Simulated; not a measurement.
## BaTe: the effect of functional

The system is BaTe.

```
Ba Te
1.0
     0.00000    3.47688    3.47688
     3.47688    0.00000    3.47688
     3.47688    3.47688    0.00000
Ba Te
1 1
Direct
  0.00000 0.00000 0.00000
  0.50000 0.50000 0.50000
```

The cell isn't the ideal one: volume scaled by 1.06.

Alike in all runs:

```yaml
Program: an electronic-structure code
Task: single point
Potentials_or_basis: all-electron LAPW, scalar-relativistic
Basis_error_allowed: 0.001 eV/atom
k_mesh: 7 × 7 × 7
Occupations: fermi-dirac, width 0.05 eV
Spin: no spin polarisation
```

```tsv
functional	cutoff	gap on the mesh (eV)	pressure (GPa)
LDA	129 eV (chosen from the basis error)	1.49	-1.2
PBEsol	130 eV (chosen from the basis error)	?	?
r2SCAN	129 eV (chosen from the basis error)	1.96	1.6
```

What does the run with functional PBEsol give?

gap on the mesh 1.52 eV; pressure -0.2 GPa.

Caveats: spin-orbit coupling is left out, which moves the levels of the heavy elements; an odd mesh through Γ misses points on the zone boundary, where band edges often lie.

Runs at the PBE level aren't shown here.

Wall-clock times with 2 atoms in the input: PBEsol single point, 3.5 s; LDA single point, 3.6 s; r2SCAN single point, 4.2 s. They ran on one thread of Intel Xeon 6975P-C (Granite Rapids). Each time covers all that its run computed. The hosts were shared, and the program was a development build.
